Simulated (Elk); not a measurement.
## EuSn3 (Pm-3m): Fourier components of the computed spin density

```yaml
crystal:
  lattice:
    - [4.76441, 0.00000, 0.00000]
    - [0.00000, 4.76441, 0.00000]
    - [0.00000, 0.00000, 4.76441]
  atoms:
    - { symbol: Eu, position: [0.00000, 0.00000, 0.00000] }
    - { symbol: Sn, position: [0.00000, 0.50000, 0.50000] }
    - { symbol: Sn, position: [0.50000, 0.50000, 0.00000] }
    - { symbol: Sn, position: [0.50000, 0.00000, 0.50000] }
```

The geometry is a structure from the Materials Project, held fixed and not relaxed.

Settings: PBE, 5×5×5 k mesh, Fermi–Dirac smearing of 0.05 eV. Elk is version 11.2.3 with local patches, all-electron APW+lo. Site moments are integrated in spheres about the atoms. Seed fields start moments on Eu1↑.

Site moments (μB): Eu1 6.75, Sn2 0.00, Sn3 0.00, Sn4 0.00. Cell moment 6.90 μB.

F_M is the Fourier component of the spin density over the cell (no orbital part, no thermal factor), F_c that of the electron density; indices refer to the reciprocal vectors of the cell shown.

| h k l | equivalent reflections | sin θ/λ (1/Å) | size of F_M (μB/cell) | size of F_c (e/cell) |
| --- | --- | --- | --- | --- |
| 0 0 0 | 1 | 0.000 | 6.903 | 213.00 |
| 0 0 -1 | 6 | 0.105 | 6.252 | 12.21 |
| -1 0 -1 | 12 | 0.148 | 5.669 | 11.76 |
| -1 1 1 | 8 | 0.182 | 5.199 | 176.93 |
| 0 0 -2 | 6 | 0.210 | 4.800 | 169.88 |
| 2 0 1 | 24 | 0.235 | 4.450 | 11.07 |
| -1 -1 2 | 24 | 0.257 | 4.158 | 10.85 |
| -2 -2 0 | 12 | 0.297 | 3.625 | 150.01 |
| 2 -1 -2 | 24 | 0.315 | 3.398 | 10.07 |
| 3 0 0 | 6 | 0.315 | 3.396 | 10.09 |
| -3 1 0 | 24 | 0.332 | 3.179 | 9.88 |
| 1 -3 1 | 24 | 0.348 | 2.990 | 139.30 |
| -2 2 2 | 8 | 0.364 | 2.816 | 136.28 |
| -2 -3 0 | 24 | 0.378 | 2.641 | 9.46 |
| 3 -1 -2 | 48 | 0.393 | 2.489 | 9.35 |
| 0 0 4 | 6 | 0.420 | 2.220 | 125.85 |
| 3 2 2 | 24 | 0.433 | 2.094 | 9.05 |
| 1 4 0 | 24 | 0.433 | 2.095 | 9.06 |
| -4 1 -1 | 24 | 0.445 | 1.980 | 8.95 |
| -3 0 -3 | 12 | 0.445 | 1.983 | 8.98 |
| -3 3 -1 | 24 | 0.457 | 1.875 | 119.55 |
| 2 4 0 | 24 | 0.469 | 1.775 | 117.66 |
| -4 -2 -1 | 48 | 0.481 | 1.681 | 8.72 |
| 3 3 2 | 24 | 0.492 | 1.591 | 8.64 |
| -2 2 4 | 24 | 0.514 | 1.430 | 111.03 |
| 3 4 0 | 24 | 0.525 | 1.361 | 8.40 |
| 0 5 0 | 6 | 0.525 | 1.360 | 8.39 |
| 5 0 1 | 24 | 0.535 | 1.292 | 8.32 |
| 3 1 -4 | 48 | 0.535 | 1.290 | 8.32 |
| 1 5 -1 | 24 | 0.545 | 1.226 | 106.82 |
| -3 -3 3 | 8 | 0.545 | 1.220 | 106.82 |
| 0 -5 2 | 24 | 0.565 | 1.108 | 8.07 |
| -3 2 -4 | 48 | 0.565 | 1.103 | 8.07 |
| -1 -2 5 | 48 | 0.575 | 1.052 | 7.99 |
| 0 -4 -4 | 12 | 0.594 | 0.950 | 100.90 |
| 5 -2 -2 | 24 | 0.603 | 0.902 | 7.74 |

One atom carries nearly all of the moment. What form factor |F_M|/|F_M(000)| does (0 0 -2) give?

0.70 at sin θ/λ = 0.210 1/Å.

Elk makes no search for lower states. Without U a semilocal functional puts the f levels too near the Fermi level, which can change moments and the order of magnetic states; site and cell moments are spin moments. Spin–orbit coupling is left out although heavy atoms are present. With open f shells a run can end in a state that isn't the lowest. These are results for the start and cell typed. The real compound can order otherwise, in a larger cell, or not at all, since semilocal functionals at zero temperature often overstate magnetism.

Time and hardware: the Elk run behind this (4 atoms in its input) took 55 s (wall time) on 2 threads of Arm Neoverse V1. The command was `OMP_NUM_THREADS=2 elk`. The host was shared with other jobs, which can slow a run.
